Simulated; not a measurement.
A point defect in GaN

Level of theory: DFT PBE, scalar-relativistic, plane waves, PAW. Settings: 420 eV cutoff, 2×2×2 k-mesh, shifted by half a step, Gaussian smearing of 0.01 eV, collinear spin.

Host crystal, relaxed:

```cif
data_structure
_symmetry_space_group_name_H-M 'P 1'
_symmetry_Int_Tables_number 1
_cell_length_a 3.2163
_cell_length_b 3.2163
_cell_length_c 3.2163
_cell_angle_alpha 60.000
_cell_angle_beta 60.000
_cell_angle_gamma 60.000
_cell_volume 23.53
loop_
_atom_site_label
_atom_site_type_symbol
_atom_site_fract_x
_atom_site_fract_y
_atom_site_fract_z
_atom_site_occupancy
Ga1 Ga 0.00000 0.00000 0.00000 1
N1 N 0.75000 0.75000 0.75000 1
```

Supercell of 32 atoms, rows in host cell vectors: 1 1 -3; 1 1 1; 1 -3 1. Atoms relax at the host's cell from a start displaced at random by 0.05 Å near the defect, so other minima may exist. The cell is small, so energies carry finite-size errors of tenths of an eV. The host's Kohn–Sham gap is 1.54 eV. Atoms are taken from and returned to the elements' standard states. Charged cells are corrected for image charges with the computed static dielectric tensor (mean 11.0) and aligned with the host's potential at far atoms (alignment terms reach 0.02 eV; the program doubts the alignment in some charges, where it is up to 0.02 eV). No band-filling term is added, and the Fermi level counts from the host's valence band top.

The defect is a foreign atom on a Ga site at (0.000, 0.000, 0.000) of the host cell.

```tsv
charge	E_f at the valence band top (eV)	over the neutral state (eV)	moment (μB)	largest move (Å)	atoms near the site
+1	2.61	-0.35	1.00	0.10	2 N at 1.87 Å, 2 N at 1.89 Å
0	2.96	0.00	4.00	0.01	4 N at 1.96 Å
-1	4.19	1.23	3.00	0.04	4 N at 2.01 Å
```

Among the charges computed the stable one is +1 at the valence band top, changing to 0 at 0.35 eV, changing to -1 at 1.23 eV. In charge +1 the cell has partly filled bands: a level of the defect may be part filled, the carrier may sit in the host's bands, or levels may cross between the k points, so transitions that involve it are doubtful.

(1) Which element is it? Judge by the nearest distance in charge 0 and covalent radii.
A. Y
B. Cr
C. Ru
D. Co
E. V

## Answers

(1) D. The nearest neighbour is N at 1.96 Å, and the summed covalent radii with N are 1.97 Å for Co, 2.10 Å for Cr, 2.17 Å for Ru, 2.24 Å for V, 2.61 Å for Y, so Co fits best. Bonds can miss such sums by a tenth of an ångström or more.

This zinc-blende form isn't the usual stable structure of the compound.

Time and hardware: 7 of the runs behind this (inputs of 2 to 32 atoms) took 4 s to 7.5 min of wall time each (median 45 s), on 1 to 4 threads of Arm Neoverse V1 or Arm Neoverse V2 (where recorded). Of these: PBE single point, 6 s on 4 threads; PBE relaxation (3 runs), 2.7 to 7.5 min each on 4 threads. Launch command of the longest: `dft run input.yaml --threads 4 --pin off --max-ram 10240MiB --backend cpu --events-out ev --progress --plain --runs-dir out`. Each time covers all that its run computed. Some machines were shared, so the times are rough. The program was a development build.
